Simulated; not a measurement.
# VAgO3: Quadrupolar parameters

The cell is an entry of the Crystallography Open Database (COD), ions relaxed with PBE at fixed cell.

Space group C2/c (No. 15); a = 10.4370, b = 9.8970, c = 5.5320 Å, β = 99.69°.

```
site  Wyckoff  site symmetry       x       y       z
   V       8f              1  0.8050  0.9158  0.2172
 Ag5       4e              2  0.5000  0.7283  0.2500
 Ag7       4e              2  0.5000  0.0908  0.2500
  O9       8f              1  0.3682  0.2737  0.3432
 O13       8f              1  0.6421  0.9089  0.1700
 O17       8f              1  0.8572  0.0538  0.4259
```

One atom of each set is listed; the run and its k-mesh use a cell of 20 atoms with edges of 7.19, 7.19, 5.53 Å.

Computed with an electronic-structure code: DFT, PBE, plane waves and PAW, scalar-relativistic, 420 eV cutoff, Γ-centred 4×4×5 k-points, Fermi–Dirac smearing 0.02 eV.

V_zz is the principal component of the electric field gradient with the largest magnitude, η = (V_xx − V_yy)/V_zz and C_Q = eQV_zz/h.

⁵¹V: I = 7/2, Q = -52.00 mb; ¹⁷O: I = 5/2, Q = -25.58 mb. Nuclear quadrupole moments: year-2017 set (Pyykkö).

Task: What field gradients does the calculation give at each kind of site?

Result: 

```json
{"site": "V", "atoms": "4", "first shell": "4 O at 1.66–1.81 Å", "V_zz (10²¹ V/m²)": "-4.24", "η": "0.33", "C_Q (MHz)": "5.33"}
{"site": "Ag5", "atoms": "2", "first shell": "6 O at 2.41–2.58 Å", "V_zz (10²¹ V/m²)": "1.15", "η": "0.76", "C_Q (MHz)": "–"}
{"site": "Ag7", "atoms": "2", "first shell": "6 O at 2.38–2.54 Å", "V_zz (10²¹ V/m²)": "4.09", "η": "0.17", "C_Q (MHz)": "–"}
{"site": "O9", "atoms": "4", "first shell": "1 V at 1.66 Å; also 2 Ag at 2.38–2.43 Å", "V_zz (10²¹ V/m²)": "-4.32", "η": "0.06", "C_Q (MHz)": "2.67"}
{"site": "O13", "atoms": "4", "first shell": "1 V at 1.68 Å; also 3 Ag at 2.41–2.54 Å", "V_zz (10²¹ V/m²)": "-2.92", "η": "0.17", "C_Q (MHz)": "1.81"}
{"site": "O17", "atoms": "4", "first shell": "2 V at 1.81 Å, angle 126°; also 1 Ag at 2.58 Å", "V_zz (10²¹ V/m²)": "-3.82", "η": "0.38", "C_Q (MHz)": "2.36"}
```

At O17 V_zz stands upright on the plane of its two bonds (within 11°).

Ag has no stable isotope with a ground-state quadrupole moment in the table, so no C_Q is given.

Without spin–orbit coupling (the program notes it for Ag) the gradients can shift by some per cent, and by up to a factor of two, as the program warns.

Timing: the run behind this (20 atoms in its input) took 4.9 min of wall time on one thread of AMD EPYC 7R13 (Zen 3). The command was `dft run input.yaml --threads 1 --pin off --max-ram 3072MiB --backend cpu --events-out ev --progress --plain --runs-dir out`. The host was shared, so the time is rough. The program was a development build.
